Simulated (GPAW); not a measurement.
# HfTe2 (P-3m1) in GPAW: band structure with BLYP

Aim: the band structure of HfTe2 with BLYP.

Everything below comes from runs of GPAW 26.7.0. Logs are shortened: lines on timing, memory, paths and dates and some standing lists are left out, and cuts for length are marked. The log counts tension as positive stress, the text compression.

## 1. The crystal as given

Symmetry: P-3m1, No. 164, trigonal system. Conventional cell: a = 3.992 Å, b = 3.992 Å, c = 7.032 Å, α = 90.00°, β = 90.00°, γ = 120.00°. Around Hf (site symmetry -3m) lie 6 Te at 2.89 Å. Te (site symmetry 3m) is surrounded by 3 Hf at 2.89 Å.

The cell is a database's computed one.

## 2. Band structure, BLYP

Input file run.py:

```python
from ase import Atoms
from ase.dft.bandgap import bandgap
from ase.io import write
from ase.units import GPa
from gpaw import GPAW, PW, setup_paths

setup_paths.insert(0, '.')

atoms = Atoms(['Hf', 'Te', 'Te'],
              cell=[[3.9924001523, 0.0, 0.0],
                    [-1.9962000762, 3.457519954, 0.0],
                    [0.0, 0.0, 7.03236271]],
              scaled_positions=[[0.0, 0.0, 0.0],
                                [0.6666666667, 0.3333333333, 0.75269935],
                                [0.3333333333, 0.6666666667, 0.24730065]],
              pbc=True)

calc = GPAW(mode=PW(600),
            xc='BLYP',
            kpts={'size': (8, 8, 4), 'gamma': True},
            occupations={'name': 'fermi-dirac', 'width': 0.05},
            nbands=24,
            convergence={'density': 1e-05, 'energy': 1e-05},
            eigensolver='davidson',
            maxiter=150,
            txt='gpaw.txt')
atoms.calc = calc
energy = atoms.get_potential_energy()
forces = atoms.get_forces()
stress = atoms.get_stress()
calc.write('gs.gpw')
write('result.traj', atoms)
print(f'Energy: {energy:.6f} eV')
print('Forces (eV/A):')
print(forces.round(4))
print('Stress (GPa):', (stress / GPa).round(3))
print('Fermi level:', round(calc.get_fermi_level(), 4), 'eV')
print(f'Gap: {bandgap(calc)[0]:.4f} eV, direct: {bandgap(calc, direct=True)[0]:.4f} eV')

path = atoms.cell.bandpath('GMKGALHA,LM,KH', npoints=100, eps=1e-4)
bs_calc = calc.fixed_density(kpts=path, symmetry='off', nbands=41,
                             convergence={'bands': 'CBM+6.0', 'eigenstates': 1e-6}, txt='bands.txt')
bs = bs_calc.band_structure()
bs.write('bs.json')
print(f'Gap on the path: {bandgap(bs_calc)[0]:.4f} eV')
```

Potentials or basis: PAW data sets generated in the run's folder for this functional, pw.

Started as:

```
$ gpaw-setup -f BLYP Hf Te
$ OMP_NUM_THREADS=1 python run.py
```

gpaw.txt:

```text
__  _  _
 | _ |_)|_||  |
 |__||  | ||/\| - 26.7.0

Input parameters:
  mode=PW(ecut=600.0),
  convergence={'density': 1e-05, 'energy': 1e-05},
  eigensolver=Davidson(niter=2),
  kpts=MonkhorstPack(size=(8, 8, 4), gamma=True),
  maxiter=150,
  nbands=24,
  occupations=Occupations(name='fermi-dirac', width=0.05),
  xc=XC(name='BLYP')

Diagonalizing LCAO Hamiltonian
Converting LCAO to pw mode

             Te

         Te

       Hf

Atoms  # Å, Bohr magnetons
|   | symbol |         x |        y |        z |    initial magnetic moments |
|---|--------|-----------|----------|----------|-----------------------------|
| 0 |     Hf |  0.000000 | 0.000000 | 0.000000 | ( 0.0000,  0.0000,  0.0000) |
| 1 |     Te |  1.996200 | 1.152507 | 5.293255 | ( 0.0000,  0.0000,  0.0000) |
| 2 |     Te | -0.000000 | 2.305013 | 1.739108 | ( 0.0000,  0.0000,  0.0000) |

Unit cell  # Å
| periodic |         x |        y |        z |  lengths |     angles |
|----------|-----------|----------|----------|----------|------------|
|      yes |  3.992400 | 0.000000 | 0.000000 | 3.992400 |  90.000000 |
|      yes | -1.996200 | 3.457520 | 0.000000 | 3.992400 |  90.000000 |
|      yes |  0.000000 | 0.000000 | 7.032363 | 7.032363 | 120.000000 |

Number of symmetries: 12
Symmetry operations  # r_c * U_cc + t_c -> r_c
|    | kind |            matrix            |
|----|------|------------------------------|
|  0 |  σ   |  1, 1, 0,  0,-1, 0,  0, 0, 1 |
|  1 |  S6  |  1, 1, 0, -1, 0, 0,  0, 0,-1 |
|  2 |  E   |  1, 0, 0,  0, 1, 0,  0, 0, 1 |
|  3 |  C2  |  1, 0, 0, -1,-1, 0,  0, 0,-1 |
|  4 |  C2  |  0, 1, 0,  1, 0, 0,  0, 0,-1 |
|  5 |  C3  |  0, 1, 0, -1,-1, 0,  0, 0, 1 |
|  6 |  S6  |  0,-1, 0,  1, 1, 0,  0, 0,-1 |
|  7 |  σ   |  0,-1, 0, -1, 0, 0,  0, 0, 1 |
|  8 |  σ   | -1, 0, 0,  1, 1, 0,  0, 0, 1 |
|  9 |  i   | -1, 0, 0,  0,-1, 0,  0, 0,-1 |
| 10 |  C3  | -1,-1, 0,  1, 0, 0,  0, 0, 1 |
| 11 |  C2  | -1,-1, 0,  0, 1, 0,  0, 0,-1 |

BZ-sampling:
  Number of BZ points: 256
  Number of IBZ points: 35

  Monkhorst-Pack size: [8, 8, 4]
  Monkhorst-Pack shift: [0.0625, 0.0625, 0.125]

K-points  # in reciprocal-cell coordinates
|     |                                coordinates |     weight |
|-----|--------------------------------------------|------------|
|   0 | (  0.00000000,   0.00000000,   0.00000000) | 0.00390625 |
|   1 | (  0.00000000,   0.00000000,   0.25000000) | 0.00781250 |
|   2 | (  0.00000000,   0.00000000,   0.50000000) | 0.00390625 |
|   3 | (  0.12500000,   0.00000000,  -0.25000000) | 0.02343750 |
|   4 | (  0.12500000,   0.00000000,   0.00000000) | 0.02343750 |
|   5 | (  0.12500000,   0.00000000,   0.25000000) | 0.02343750 |
|   6 | (  0.12500000,   0.00000000,   0.50000000) | 0.02343750 |
|   7 | (  0.25000000,  -0.12500000,   0.00000000) | 0.02343750 |
|   8 | (  0.25000000,  -0.12500000,   0.25000000) | 0.04687500 |
|   9 | (  0.25000000,  -0.12500000,   0.50000000) | 0.02343750 |
| ... |                                            |            |
|  34 | (  0.50000000,   0.50000000,   0.50000000) | 0.01171875 |

Plane wave coefficients: 3258
Cutoff: 600.0 eV

Spin-components: 1 (collinear spins)
Bands:           24
Projectors:      16
Spin-degeneracy: 2
Datatype:        complex128

Parallelization:
  kpt:    1
  domain: 1
  band:   1

Density:
  Valence electrons: 24.0
  Components: 1
  Grid points: [24 24 40]
  Charge: 0.0  # |e|

Potential:
  Grid points: [24 24 40]

species:
  Hf:
    name:    Hafnium
    Z:       72.0
    valence: 12
    core:    60
    charge:  0.0  # [|e|]
    compensation charges:
      type: gauss
      rc: 0.41  # [Å]
      lmax: 2
    cutoffs:
      filter: 2.36  # [Å]
      core: 4.02  # [Å]
    projectors
    | kind |    occ | energy [eV] | rcut [Å] |
    |------|--------|-------------|----------|
    |   5s |  2.000 |     -66.622 |    1.397 |
    |   6s |  2.000 |      -4.964 |    1.397 |
    |   5p |  6.000 |     -35.387 |    1.307 |
    |   6p |  0.000 |      -1.288 |    1.307 |
    |   5d |  2.000 |      -2.565 |    1.334 |
    |    d |        |      24.646 |    1.334 |

    Using partial waves for Hf as LCAO basis

  Te:
    name:    Tellurium
    Z:       52.0
    valence: 6
    core:    46
    charge:  0.0  # [|e|]
    compensation charges:
      type: gauss
      rc: 0.36  # [Å]
      lmax: 2
    cutoffs:
      filter: 2.09  # [Å]
      core: 3.17  # [Å]
    projectors
    | kind |    occ | energy [eV] | rcut [Å] |
    |------|--------|-------------|----------|
    |   5s |  2.000 |     -14.974 |    1.180 |
    |   5p |  4.000 |      -5.797 |    1.196 |
    |    s |        |      12.238 |    1.180 |
    |    p |        |      21.414 |    1.196 |
    |    d |        |       0.000 |    1.238 |

    Using partial waves for Te as LCAO basis

Reference energy: -779528.081263  # eV

eigensolver:
  Davidson
  Converge bands: occupied
  niter=2

density mixing:
  MSR1-Mixer
  Pratt-step length: 0.05
  Maximum mixing coefficient: 0.75
  Old densities: 10
  SVD Regularization: 0.005
  Good broyden scale: 1.0
  Trust region scale: 1.0
  Backstep threshold: 4.0
  History deletion threshold: 6.0
  Fourier metric: weight=20.0, sigma=0.015

occupation numbers:
  Fermi-Dirac:
    width: 0.0500  # eV

poisson solver:
  ecut: 4800.0  # eV

xc functional:
  name: BLYP with 2 nearest neighbor stencil

convergence criteria:
- Maximum integral of absolute [dens]ity change: 1e-05 electrons / valence electron
- Maximum [total energy] change in last 3 cyles: 1e-05 eV / valence electron
- Maximum integral of absolute [eigenst]ate change: 4e-08 eV^2 / valence electron
maximum number of iterations: 150

SCF iterations
|iter     | |      energy | eigst |  dens |
|---------|-|-------------|-------|-------|
|iter:   1| |  -14.322914 | -0.25 |       |
|iter:   2| |  -14.239883 | -1.75 | -1.09 |
|iter:   3| |  -14.059387 | -1.75 | -1.13 |
|iter:   4| |  -14.060841 | -2.55 | -1.55 |
|iter:   5| |  -14.065422 | -3.52 | -1.89 |
|iter:   6| |  -14.062667 | -3.72 | -2.05 |
|iter:   7| |  -14.062690 | -4.87 | -3.07 |
|iter:   8| |  -14.062691c| -5.78 | -3.57 |
|iter:   9| |  -14.062692c| -6.58 | -4.34 |
|iter:  10| |  -14.062692c| -7.24 | -4.86 |
|iter:  11| |  -14.062692c| -7.91c| -5.68c|

Converged in 11 steps
Energy contributions relative to reference atoms: (reference = -779528.081263)

Energy contributions:
  Kinetic:          36.517520
  Coulomb:         -36.450648
  Zero:             -0.058923
  External:          0.000000
  Xc:              -14.067526
  Entropy:          -0.006230
  Spinorbit:         0.000000
  ----------------------------
  Free energy:     -14.065807
  Extrapolated:    -14.062692

dipole moment: (-7.264430, -12.582361, -25.591675)  # |e|*Ang

Fermi level: 6.216
Eigenvalues  # (at kpt = [0.000, 0.000, 0.000])
| band index |      eig [eV] | occ [0-2] |
|------------|---------------|-----------|
|          0 |       -56.795 |     2.000 |
|        ... |               |           |
|          2 |       -25.593 |     2.000 |
|          3 |       -25.582 |     2.000 |
|          4 |        -5.886 |     2.000 |
|          5 |        -4.653 |     2.000 |
|          6 |         1.326 |     2.000 |
|          7 |         3.941 |     2.000 |
[... 8 lines left out ...]
|         16 |        10.083 |     0.000 |
|         17 |        10.458 |     0.000 |
|        ... |               |           |
|         23 |        17.117 |     0.000 |

No gap
No difference between direct/indirect transitions

Forces  # eV/Ang
|        x |        y |        z |
|----------|----------|----------|
| -0.00000 | -0.00000 |  0.00000 |  # Hf   0
|  0.00000 | -0.00000 | -0.33561 |  # Te   1
| -0.00000 |  0.00000 |  0.33561 |  # Te   2

Stress tensor  # eV/Ang^3
|         x |         y |         z |
|-----------|-----------|-----------|
| -0.023165 | -0.000000 |  0.000000 |
| -0.000000 | -0.023165 |  0.000000 |
|  0.000000 |  0.000000 | -0.021957 |

# Writing to gs.gpw (mode='')
```

Wall time 2.8 min (1 thread of Arm Neoverse V1, shared host); peak memory 0.53 GiB.

Results:

- Free energy: -14.0658 eV
- Pressure: 3.6 GPa
- Largest force: 0.336 eV/Å
- Band gap along the path: none (metal or under the smearing width)

Forces in eV/Å, atoms in the order of the input:
```
Hf   0.000  0.000  0.000
Te   0.000  0.000 -0.336
Te   0.000  0.000  0.336
```

Levels at the corners of the path, in eV from the Fermi level:
| point | band 8 | band 9 | band 10 | band 11 | band 12 | band 13 | band 14 | band 15 | band 16 | band 17 |
| --- | --- | --- | --- | --- | --- | --- | --- | --- | --- | --- |
| Γ | -2.28 | -2.28 | -0.30 | 0.21 | 0.21 | 0.79 | 0.79 | 0.82 | 3.87 | 3.87 |
| M | -3.40 | -2.63 | -2.33 | -2.28 | -1.32 | 0.12 | 2.16 | 2.22 | 3.39 | 4.44 |
| K | -3.58 | -3.58 | -2.37 | -2.37 | -2.29 | 1.33 | 2.18 | 2.18 | 3.39 | 3.39 |
| Γ | -2.28 | -2.28 | -0.30 | 0.21 | 0.21 | 0.79 | 0.79 | 0.82 | 3.87 | 3.87 |
| A | -2.24 | -2.24 | -2.23 | 0.08 | 0.08 | 0.78 | 0.78 | 1.28 | 4.17 | 4.17 |
| L | -3.85 | -2.62 | -2.41 | -1.36 | -1.09 | -0.07 | 2.16 | 2.23 | 3.81 | 3.90 |
| H | -3.73 | -3.73 | -2.70 | -2.07 | -2.07 | 1.40 | 1.75 | 1.75 | 4.11 | 4.11 |
| A | -2.24 | -2.24 | -2.23 | 0.08 | 0.08 | 0.78 | 0.78 | 1.28 | 4.17 | 4.17 |
| L | -3.85 | -2.62 | -2.41 | -1.36 | -1.09 | -0.07 | 2.16 | 2.23 | 3.81 | 3.90 |
| M | -3.40 | -2.63 | -2.33 | -2.28 | -1.32 | 0.12 | 2.16 | 2.22 | 3.39 | 4.44 |
| K | -3.58 | -3.58 | -2.37 | -2.37 | -2.29 | 1.33 | 2.18 | 2.18 | 3.39 | 3.39 |
| H | -3.73 | -3.73 | -2.70 | -2.07 | -2.07 | 1.40 | 1.75 | 1.75 | 4.11 | 4.11 |

Caveat: spin-orbit coupling is left out, which moves the levels of the heavy elements; this functional lacks dispersion, which binds the layers, so the pressure and a relaxed spacing across them are unreliable.
